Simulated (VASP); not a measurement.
**WO3 in VASP: one cell, several levels of theory**

Aim: gap, levels, forces and stress of WO3 built on the database structure prototype, under -2.1 % equal strain in all directions at fixed geometry. Runs: PBE, r2SCAN.

The runs shown are made with VASP 6.6.1. PAW datasets, plane waves. Calculated at 0 K for a non-magnetic cell.

## (1) The cell

The cell comes from an earlier relaxation with r2SCAN in another program.

It is cubic, Pm-3m (No. 221); conventional cell a = 3.718 Å, 12.85 Å³ an atom. Near W stand 6 O at 1.86 Å; near O stand 2 W at 1.86 Å.

As a file:

```cif
data_structure
_symmetry_space_group_name_H-M 'P 1'
_symmetry_Int_Tables_number 1
_cell_length_a 3.7182
_cell_length_b 3.7182
_cell_length_c 3.7182
_cell_angle_alpha 90.000
_cell_angle_beta 90.000
_cell_angle_gamma 90.000
_cell_volume 51.41
loop_
_atom_site_label
_atom_site_type_symbol
_atom_site_fract_x
_atom_site_fract_y
_atom_site_fract_z
_atom_site_occupancy
W1 W 0.00000 0.00000 0.00000 1
O1 O 0.00000 0.00000 0.50000 1
O2 O 0.00000 0.50000 0.00000 1
O3 O 0.50000 0.00000 0.00000 1
```

## (2) PBE

File INCAR:

```
ENCUT = 520.000000
SIGMA = 0.020000
EDIFF = 1.00e-07
GGA = PE
PREC = Accurate
IBRION = -1
ISIF = 2
ISMEAR = -1
NBANDS = 24
NELM = 120
NSW = 0
LASPH = .TRUE.
LCHARG = .TRUE.
LELF = .TRUE.
LWAVE = .FALSE.
LREAL = .FALSE.
```

File KPOINTS:

```
KPOINTS created by Atomic Simulation Environment
0
Gamma
6 6 6
0 0 0
```

File KPOINTS_OPT:

```
special points
4
Reciprocal
0.0000000000 0.0000000000 0.0000000000 1
0.0000000000 0.5000000000 0.0000000000 1
0.5000000000 0.5000000000 0.0000000000 1
0.5000000000 0.5000000000 0.5000000000 1
```

File POSCAR:

```
W  O
 1.0000000000000000
     3.7182237491999999    0.0000000000000000    0.0000000000000000
     0.0000000000000000    3.7182237491999999    0.0000000000000000
     0.0000000000000000    0.0000000000000000    3.7182237491999999
 W   O
   1   3
Cartesian
  0.0000000000000000  0.0000000000000000  0.0000000000000000
  0.0000000000000000  0.0000000000000000  1.8591118745999999
  0.0000000000000000  1.8591118745999999  0.0000000000000000
  1.8591118745999999  0.0000000000000000  0.0000000000000000
```

The run uses the recommended PBE PAW datasets (32 valence electrons a neutral cell).

Launch:

```bash
$ mpirun -np 1 vasp_std
```

Printed to the terminal (iteration lines stand in OSZICAR):

```text
POSCAR found type information on POSCAR W O
 POSCAR found :  2 types and       4 ions
 LDA part: xc-table for (Slater+PW92), standard interpolation
 POSCAR, INCAR and KPOINTS ok, starting setup
 FFT: planning ... GRIDC
 FFT: planning ... GRID_SOFT
 FFT: planning ... GRID
 WAVECAR not read
 entering main loop
 Start KPOINTS_OPT (optional k-point list driver)
k-point batch [1-4\4]
```

OSZICAR:

```text
N       E                     dE             d eps       ncg     rms          rms(c)
DAV:   1     0.285913095149E+03    0.28591E+03   -0.16899E+04   960   0.139E+03
DAV:   2    -0.284646702875E+02   -0.31438E+03   -0.29543E+03  1144   0.399E+02
DAV:   3    -0.448659922182E+02   -0.16401E+02   -0.16309E+02  1200   0.948E+01
DAV:   4    -0.450315782427E+02   -0.16559E+00   -0.16557E+00  1024   0.106E+01
DAV:   5    -0.450335162651E+02   -0.19380E-02   -0.19379E-02  1208   0.111E+00    0.550E+01
DAV:   6    -0.362542517947E+02    0.87793E+01   -0.25203E+01  1000   0.503E+01    0.119E+01
DAV:   7    -0.360547419520E+02    0.19951E+00   -0.18272E+00  1008   0.124E+01    0.138E+01
DAV:   8    -0.360259354310E+02    0.28807E-01   -0.38558E-01  1000   0.811E+00    0.773E+00
DAV:   9    -0.359540852285E+02    0.71850E-01   -0.63774E-02  1024   0.335E+00    0.142E+00
DAV:  10    -0.359520393285E+02    0.20459E-02   -0.50767E-03  1160   0.659E-01    0.189E-01
DAV:  11    -0.359519656825E+02    0.73646E-04   -0.10750E-03  1112   0.319E-01    0.904E-02
DAV:  12    -0.359520000455E+02   -0.34363E-04   -0.11549E-04  1056   0.974E-02    0.126E-01
DAV:  13    -0.359519800406E+02    0.20005E-04   -0.50212E-05  1024   0.900E-02    0.565E-03
DAV:  14    -0.359519808442E+02   -0.80364E-06   -0.22184E-06  1176   0.122E-02    0.702E-03
DAV:  15    -0.359519808954E+02   -0.51136E-07   -0.17887E-07   832   0.496E-03
   1 F= -.35951981E+02 E0= -.35951981E+02  d E =-.124689E-08
       N       E                     dE             ncg
DAV:   1     0.269221600579E+03   -0.40648E+04      192
DAV:   2    -0.924139645965E+03   -0.11934E+04      240
DAV:   3    -0.983895118965E+03   -0.59755E+02      224
DAV:   4    -0.984581811176E+03   -0.68669E+00      240
DAV:   5    -0.984592631262E+03   -0.10820E-01      232
DAV:   6    -0.984592988801E+03   -0.35754E-03      248
DAV:   7    -0.984593005098E+03   -0.16297E-04      224
DAV:   8    -0.984593005952E+03   -0.85356E-06      224
DAV:   9    -0.984593005999E+03   -0.46875E-07      192
```

The lines after F= are the extra pass for the points of KPOINTS_OPT, at fixed density; their E is not a total energy.

From OUTCAR:

```text
k-points           NKPTS =     20   k-points in BZ     NKDIM =     20   number of bands    NBANDS=     24

   NELECT =      32.0000    total number of electrons

   dimension x,y,z NGX =    28 NGY =   28 NGZ =   28
   dimension x,y,z NGXF=    56 NGYF=   56 NGZF=   56

  energy-cutoff  :      520.00
  volume of cell :       51.41
      direct lattice vectors                 reciprocal lattice vectors
     3.718223749  0.000000000  0.000000000     0.268945622  0.000000000  0.000000000
     0.000000000  3.718223749  0.000000000     0.000000000  0.268945622  0.000000000
     0.000000000  0.000000000  3.718223749     0.000000000  0.000000000  0.268945622

 k-points in reciprocal lattice and weights: KPOINTS created by Atomic Simulation Env
   0.00000000  0.00000000  0.00000000       0.005
   0.16666667  0.00000000  0.00000000       0.028
   0.33333333  0.00000000  0.00000000       0.028
   0.50000000  0.00000000  0.00000000       0.014
   0.16666667  0.16666667  0.00000000       0.056
   0.33333333  0.16666667  0.00000000       0.111
   0.50000000  0.16666667  0.00000000       0.056
   0.33333333  0.33333333  0.00000000       0.056
[... 12 more k-points ...]

 E-fermi :   2.6420

 k-point     1 :       0.0000    0.0000    0.0000
  band No.  band energies     occupation
      1     -72.3240      2.00000
      2     -36.6036      2.00000
      3     -36.6036      2.00000
      4     -36.6036      2.00000
      5     -16.5136      2.00000
      6     -15.7131      2.00000
      7     -15.7131      2.00000
      8      -0.8713      2.00000
      9      -0.8713      2.00000
     10      -0.8713      2.00000
     11       0.9564      2.00000
     12       0.9564      2.00000
     13       0.9564      2.00000
     14       1.1940      2.00000
     15       1.1940      2.00000
     16       1.1940      2.00000
     17       2.9903      0.00000
     18       2.9903      0.00000
     19       2.9903      0.00000
     20       8.7240      0.00000
     21       8.7240      0.00000
     22       9.2297      0.00000
     23      16.8801      0.00000
     24      16.8801      0.00000

 k-point     2 :       0.1667    0.0000    0.0000
  band No.  band energies     occupation
      1     -72.3237      2.00000
      2     -36.6304      2.00000
      3     -36.6024      2.00000
      4     -36.6024      2.00000
      5     -16.3830      2.00000
      6     -15.7067      2.00000
      7     -15.4597      2.00000
      8      -1.7890      2.00000
      9      -0.9694      2.00000
     10      -0.9694      2.00000
     11       0.2481      2.00000
     12       0.2481      2.00000
     13       0.3780      2.00000
     14       0.8693      2.00000
     15       1.1301      2.00000
     16       1.1301      2.00000
     17       3.0065      0.00000
     18       4.2387      0.00000
     19       4.2387      0.00000
     20       8.7276      0.00000
     21       9.6301      0.00000
     22      10.1900      0.00000
     23      16.1467      0.00000
     24      17.3393      0.00000

 k-point     3 :       0.3333    0.0000    0.0000
  band No.  band energies     occupation
      1     -72.3233      2.00000
      2     -36.6833      2.00000
      3     -36.5999      2.00000
      4     -36.5999      2.00000
      5     -16.2490      2.00000
      6     -15.6935      2.00000
      7     -14.6962      2.00000
      8      -3.9725      2.00000
      9      -1.3446      2.00000
     10      -1.3446      2.00000
     11      -0.2950      2.00000
     12      -0.2950      2.00000
     13      -0.2373      2.00000
     14       0.7006      2.00000
     15       1.1355      2.00000
     16       1.1355      2.00000
     17       3.0393      0.00000
     18       6.0092      0.00000
     19       6.0092      0.00000
     20       8.7348      0.00000
     21      10.7548      0.00000
     22      11.9885      0.00000
     23      14.7323      0.00000
     24      18.3960      0.00000

[... the tables of k-points 4 to 20 left out ...]

  Total        8.4659763      8.4659763      8.4659763      0.0000000      0.0000000     -0.0000000
  in kB      263.8645629    263.8645629    263.8645629      0.0000000      0.0000000     -0.0000000
  external PRESSURE =     263.8645629 kB  Pullay stress =       0.0000000 kB

 POSITION                                       TOTAL-FORCE (eV/Angst)
 -----------------------------------------------------------------------------------
      0.00000      0.00000      0.00000         0.000000      0.000000      0.000000
      0.00000      0.00000      1.85911         0.000000      0.000000      0.000000
      0.00000      1.85911      0.00000         0.000000      0.000000      0.000000
      1.85911      0.00000      0.00000         0.000000      0.000000      0.000000
 -----------------------------------------------------------------------------------
    total drift:                               -0.000000      0.000000     -0.000000

  FREE ENERGIE OF THE ION-ELECTRON SYSTEM (eV)
  ---------------------------------------------------
  free  energy   TOTEN  =       -35.9519808954 eV

  energy  without entropy=      -35.9519808941  energy(sigma->0) =      -35.95198089
```

Wall time 25 s (1 MPI rank of Intel Xeon Platinum 8488C, shared host); peak memory 0.18 GiB.

The levels at the points of KPOINTS_OPT are read from vasprun.xml.

Band energies at the special points (eV, zero at the top of v, the last band that the electrons fill by count):

```
point    v−1      v     c   c+1
    Γ  -1.09  -1.09  0.71  0.71
    X  -1.14  -1.14  0.78  4.55
    M  -2.11  -0.01  4.58  4.58
    R   0.00   0.00  6.12  6.12
```

The PBE gap is 0.71 eV and indirect (R to Γ), with 1.80 eV as the least direct one. Pressure: 26.39 GPa; the forces vanish within 0.01 eV/Å.

Density in a lattice plane of the grid's cell (edges 3.72 and 3.72 Å, at 0.000 of the third edge), which holds W and O.

Ten even steps from ' ' (0.02 e/Å³) to '@' (8.67 e/Å³):
```
@@%%##++--::....::--++##%%##++--::....::--++##%%
##**++--::..  ....::--==++==--::....  ..::--++**
====--::..        ....::::::....        ..::--==
::::....                ..                ....::
......                                      ....
......                                      ....
--::::..                                  ..::::
++++--::..                              ..::--++
%%##++--..                              ..--++##
@@%%**==::                              ::==**%%
%%##++--..                              ..--++##
++++--::..                              ..::--++
--::::..                                  ..::::
......                                      ....
......                                      ....
::::....                ..                ....::
====--::..        ....::::::....        ..::--==
##**++--::..  ....::--==++==--::....  ..::--++**
@@%%##++--::....::--++##%%##++--::....::--++##%%
@@@@##++--::....::==**%%@@%%**==::....::--++##@@
```
Columns run along the first of these edges and rows up along the second, over one cell in 24 and 20 even steps from the bottom left corner. Atoms in the plane (fractional): W at (0.00, 0.00), O at (0.00, 0.50), O at (0.50, 0.00).

ELF in the same plane.

Values, 12 rows by 12 columns:
```
0.69 0.63 0.47 0.31 0.73 0.77 0.64 0.77 0.73 0.31 0.47 0.63
0.53 0.47 0.30 0.19 0.59 0.80 0.81 0.80 0.59 0.19 0.30 0.47
0.37 0.31 0.19 0.11 0.25 0.53 0.65 0.53 0.25 0.11 0.19 0.31
0.75 0.73 0.59 0.25 0.08 0.12 0.20 0.12 0.08 0.25 0.59 0.73
0.64 0.77 0.80 0.53 0.12 0.02 0.02 0.02 0.12 0.53 0.80 0.77
0.29 0.64 0.81 0.65 0.20 0.02 0.00 0.02 0.20 0.65 0.81 0.64
0.64 0.77 0.80 0.53 0.12 0.02 0.02 0.02 0.12 0.53 0.80 0.77
0.75 0.73 0.59 0.25 0.08 0.12 0.20 0.12 0.08 0.25 0.59 0.73
0.37 0.31 0.19 0.11 0.25 0.53 0.65 0.53 0.25 0.11 0.19 0.31
0.53 0.47 0.30 0.19 0.59 0.80 0.81 0.80 0.59 0.19 0.30 0.47
0.69 0.63 0.47 0.31 0.73 0.77 0.64 0.77 0.73 0.31 0.47 0.63
0.75 0.69 0.53 0.37 0.75 0.64 0.29 0.64 0.75 0.37 0.53 0.69
```
Columns run along the first of these edges and rows up along the second, over one cell in 12 and 12 even steps from the bottom left corner. Atoms in the plane (fractional): W at (0.00, 0.00), O at (0.00, 0.50), O at (0.50, 0.00).

Both are smooth fields of the valence electrons: close to the nuclei they are not physical.

Outside the cores ELF peaks at 0.83 in the shell around O, 0.6 Å from O.

## (3) r2SCAN

File INCAR:

```
ENCUT = 520.000000
SIGMA = 0.010000
EDIFF = 1.00e-07
ALGO = Normal
METAGGA = R2SCAN
PREC = Accurate
IBRION = -1
ISIF = 2
ISMEAR = 0
NBANDS = 24
NELM = 120
NSW = 0
LASPH = .TRUE.
LCHARG = .TRUE.
LELF = .TRUE.
LWAVE = .FALSE.
LREAL = .FALSE.
```

KPOINTS is that of step 2.

KPOINTS_OPT is that of step 2.

POSCAR is that of step 2.

Launch:

```bash
$ mpirun -np 1 vasp_std
```

Standard output, without the iteration lines:

```text
POSCAR found type information on POSCAR W O
 POSCAR found :  2 types and       4 ions
 -----------------------------------------------------------------------------
|                                                                             |
|                                                                             |
|     You enforced a specific xc type in the INCAR file but a different       |
|     I HOPE YOU KNOW WHAT YOU ARE DOING!                                     |
|                                                                             |
 -----------------------------------------------------------------------------

 LDA part: xc-table for (None), standard interpolation
 POSCAR, INCAR and KPOINTS ok, starting setup
 FFT: planning ... GRIDC
 FFT: planning ... GRID_SOFT
 FFT: planning ... GRID
 WAVECAR not read
 entering main loop
 Start KPOINTS_OPT (optional k-point list driver)
k-point batch [1-4\4]
```

OSZICAR:

```text
N       E                     dE             d eps       ncg     rms          rms(c)
DAV:   1     0.239633369540E+03    0.23963E+03   -0.17128E+04   960   0.141E+03
DAV:   2    -0.802518324917E+02   -0.31989E+03   -0.30056E+03  1136   0.406E+02
DAV:   3    -0.969841444221E+02   -0.16732E+02   -0.16636E+02  1192   0.964E+01
DAV:   4    -0.971501465859E+02   -0.16600E+00   -0.16598E+00  1032   0.107E+01
DAV:   5    -0.971520367965E+02   -0.18902E-02   -0.18902E-02  1200   0.111E+00    0.574E+01
DAV:   6    -0.778409202730E+02    0.19311E+02   -0.17014E+01  1032   0.477E+01    0.107E+01
DAV:   7    -0.780070475404E+02   -0.16613E+00   -0.10579E+00  1048   0.782E+00    0.940E+00
DAV:   8    -0.780211246064E+02   -0.14077E-01   -0.18625E-01  1048   0.452E+00    0.586E+00
DAV:   9    -0.780067939129E+02    0.14331E-01   -0.25847E-02  1000   0.157E+00    0.748E-01
DAV:  10    -0.780068725435E+02   -0.78631E-04   -0.18719E-03  1104   0.343E-01    0.133E-01
DAV:  11    -0.780069404698E+02   -0.67926E-04   -0.11483E-04  1088   0.860E-02    0.120E-01
DAV:  12    -0.780069418867E+02   -0.14169E-05   -0.58808E-05  1008   0.771E-02    0.951E-03
DAV:  13    -0.780069434380E+02   -0.15513E-05   -0.38605E-06  1080   0.164E-02    0.395E-03
DAV:  14    -0.780069433681E+02    0.69874E-07   -0.81700E-07  1144   0.785E-03
   1 F= -.78006943E+02 E0= -.78006943E+02  d E =0.000000E+00
       N       E                     dE             ncg
DAV:   1     0.175907548652E+03   -0.41582E+04      192
DAV:   2    -0.105413220750E+04   -0.12300E+04      240
DAV:   3    -0.111419547832E+04   -0.60063E+02      232
DAV:   4    -0.111482268513E+04   -0.62721E+00      232
DAV:   5    -0.111483206767E+04   -0.93825E-02      232
DAV:   6    -0.111483238219E+04   -0.31452E-03      224
DAV:   7    -0.111483239673E+04   -0.14537E-04      232
DAV:   8    -0.111483239750E+04   -0.77120E-06      216
DAV:   9    -0.111483239755E+04   -0.42369E-07      200
```

Parts of OUTCAR:

```text
k-points           NKPTS =     20   k-points in BZ     NKDIM =     20   number of bands    NBANDS=     24

   NELECT =      32.0000    total number of electrons

   dimension x,y,z NGX =    28 NGY =   28 NGZ =   28
   dimension x,y,z NGXF=    56 NGYF=   56 NGZF=   56

  energy-cutoff  :      520.00
  volume of cell :       51.41
      direct lattice vectors                 reciprocal lattice vectors
     3.718223749  0.000000000  0.000000000     0.268945622  0.000000000  0.000000000
     0.000000000  3.718223749  0.000000000     0.000000000  0.268945622  0.000000000
     0.000000000  0.000000000  3.718223749     0.000000000  0.000000000  0.268945622

 k-points in reciprocal lattice and weights: KPOINTS created by Atomic Simulation Env
   0.00000000  0.00000000  0.00000000       0.005
   0.16666667  0.00000000  0.00000000       0.028
   0.33333333  0.00000000  0.00000000       0.028
   0.50000000  0.00000000  0.00000000       0.014
   0.16666667  0.16666667  0.00000000       0.056
   0.33333333  0.16666667  0.00000000       0.111
   0.50000000  0.16666667  0.00000000       0.056
   0.33333333  0.33333333  0.00000000       0.056
[... 12 more k-points ...]

 E-fermi :   2.1555

 k-point     1 :       0.0000    0.0000    0.0000
  band No.  band energies     occupation
      1     -74.7340      2.00000
      2     -38.2914      2.00000
      3     -38.2914      2.00000
      4     -38.2914      2.00000
      5     -17.9433      2.00000
      6     -17.2018      2.00000
      7     -17.2018      2.00000
      8      -1.3823      2.00000
      9      -1.3823      2.00000
     10      -1.3823      2.00000
     11       0.5170      2.00000
     12       0.5170      2.00000
     13       0.5170      2.00000
     14       0.7361      2.00000
     15       0.7361      2.00000
     16       0.7361      2.00000
     17       2.9157      0.00000
     18       2.9157      0.00000
     19       2.9157      0.00000
     20       8.4929      0.00000
     21       8.4929      0.00000
     22       9.1995      0.00000
     23      17.1871      0.00000
     24      17.1871      0.00000

 k-point     2 :       0.1667    0.0000    0.0000
  band No.  band energies     occupation
      1     -74.7337      2.00000
      2     -38.3214      2.00000
      3     -38.2901      2.00000
      4     -38.2901      2.00000
      5     -17.8156      2.00000
      6     -17.1957      2.00000
      7     -16.9353      2.00000
      8      -2.3530      2.00000
      9      -1.4606      2.00000
     10      -1.4606      2.00000
     11      -0.1782      2.00000
     12      -0.1782      2.00000
     13      -0.0835      2.00000
     14       0.4290      2.00000
     15       0.6765      2.00000
     16       0.6765      2.00000
     17       2.9319      0.00000
     18       4.1352      0.00000
     19       4.1352      0.00000
     20       8.4964      0.00000
     21       9.5931      0.00000
     22      10.0469      0.00000
     23      16.4470      0.00000
     24      17.6694      0.00000

 k-point     3 :       0.3333    0.0000    0.0000
  band No.  band energies     occupation
      1     -74.7332      2.00000
      2     -38.3807      2.00000
      3     -38.2875      2.00000
      4     -38.2875      2.00000
      5     -17.6942      2.00000
      6     -17.1831      2.00000
      7     -16.1417      2.00000
      8      -4.6171      2.00000
      9      -1.7813      2.00000
     10      -1.7813      2.00000
     11      -0.7839      2.00000
     12      -0.7839      2.00000
     13      -0.6974      2.00000
     14       0.2583      2.00000
     15       0.6827      2.00000
     16       0.6827      2.00000
     17       2.9645      0.00000
     18       5.9299      0.00000
     19       5.9299      0.00000
     20       8.5033      0.00000
     21      10.7813      0.00000
     22      11.9428      0.00000
     23      14.9448      0.00000
     24      18.7850      0.00000

[... the tables of k-points 4 to 20 left out ...]

  Total        6.8492295      6.8492295      6.8492295      0.0000000     -0.0000000      0.0000000
  in kB      213.4743709    213.4743709    213.4743709      0.0000000     -0.0000000      0.0000000
  external PRESSURE =     213.4743709 kB  Pullay stress =       0.0000000 kB

 POSITION                                       TOTAL-FORCE (eV/Angst)
 -----------------------------------------------------------------------------------
      0.00000      0.00000      0.00000         0.000000      0.000000      0.000000
      0.00000      0.00000      1.85911         0.000000      0.000000      0.000000
      0.00000      1.85911      0.00000         0.000000      0.000000      0.000000
      1.85911      0.00000      0.00000         0.000000      0.000000      0.000000
 -----------------------------------------------------------------------------------
    total drift:                               -0.000000      0.000000     -0.000000

  FREE ENERGIE OF THE ION-ELECTRON SYSTEM (eV)
  ---------------------------------------------------
  free  energy   TOTEN  =       -78.0069433681 eV

  energy  without entropy=      -78.0069433681  energy(sigma->0) =      -78.00694337
```

Wall time 70 s (1 MPI rank of Intel Xeon Platinum 8488C, shared host); peak memory 0.19 GiB.

The levels at the points of KPOINTS_OPT are read from vasprun.xml.

Near the gap, in eV above the top of the last filled band v; c is the band after it:

```csv
point,v−1,v,c,c+1
Γ,-1.15,-1.15,1.03,1.03
X,-1.20,-1.20,1.09,4.88
M,-2.18,-0.01,4.91,4.91
R,0.00,0.00,6.47,6.47
```

Gap with r2SCAN: 1.03 eV, valence top at R, conduction bottom at Γ. Least direct gap: 2.18 eV. The pressure is 21.35 GPa; the forces vanish within 0.01 eV/Å.

## (4) What came out

| level | gap (eV) | pressure (GPa) |
| --- | --- | --- |
| PBE | 0.71 | 26.39 |
| r2SCAN | 1.03 | 21.35 |

**Reading.** The gap runs from 0.71 eV (PBE) to 1.03 eV (r2SCAN). Spin-orbit coupling is left out, though the cell holds W (Z = 74); in an element this heavy it can shift bands and gaps by tenths of an eV. The pressure is highest with PBE (26.4 GPa) and lowest with r2SCAN (21.3 GPa), which orders the cells that they would relax to.
